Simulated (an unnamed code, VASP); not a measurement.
## One calculation of TiPt, two programs

File INCAR:

```
ALGO = Normal ; EDIFF = 1E-8
ENCUT = 520 ; GGA = PE
ISIF = 2 ; ISMEAR = -1
LASPH = T ; LCHARG = F
LEFG = T ; LREAL = F
LWAVE = F ; NBANDS = 18
NELM = 100 ; PREC = Accurate
SIGMA = 0.05
```

The input KPOINTS:

```
k-points
0
Gamma
  10 10 10
```

File POSCAR:

```
TiPt
1.0
    3.1920000000      0.0000000000      0.0000000000
    0.0000000000      3.1920000000      0.0000000000
    0.0000000000      0.0000000000      3.1920000000
Ti Pt
1 1
Direct
    0.5000000000      0.5000000000      0.5093984962
    0.0000000000      0.0000000000      0.0000000000
```

Input for the unnamed code:

```yaml
crystal:
  lattice:
    - [3.192, 0.0, 0.0]
    - [0.0, 3.192, 0.0]
    - [0.0, 0.0, 3.192]
  atoms:
    - { symbol: Ti, position: [0.5, 0.5, 0.5093984962] }
    - { symbol: Pt, position: [0.0, 0.0, 0.0] }
kpoints:
  mp_grid: { grid: [10, 10, 10] }
scf:
  occupations: { method: fermi_dirac, width: 0.05 }
hamiltonian:
  xc: pbe
  pseudopotentials: { kind: paw }
output:
  forces: true
  stress: true
  eigenvalues: true
  efg: { contact_densities: true }
```

Alike in both runs: task electric field gradients; functional PBE; k mesh 10 × 10 × 10; occupations fermi-dirac, width 0.05 eV; no spin polarisation.

```csv
,VASP,unnamed code
version,VASP 6.6.1,unnamed code
potentials or method,"VASP PAW PBE potentials, release 64 (Ti_sv, Pt)","PAW with the unnamed code's default frozen-core files, scalar-relativistic"
plane-wave cutoff (eV),520,420
valence electrons in the cell,22,30
```

The unnamed code gave:

| Property | Result |
| --- | --- |
| pressure (GPa) | -1.9 |
| rms of the force components (eV/Å) | 0.042 |
| Vzz of the field gradient on the site that differs most (V/Å²) | -0.4 |

Question: What did VASP give for the same quantities?

Answer: Pressure (GPa): -2.1; rms of the force components (eV/Å): 0.041; Vzz of the field gradient on the site that differs most (V/Å²): -0.2.

Atom by atom the forces differ by 0.000 eV/Å (rms over components). The two sets of potentials don't hold the same shells in valence. The unnamed code warned: «gradients_without_spin_orbit».

Spin-orbit coupling is left out, which matters for the levels of Pt.
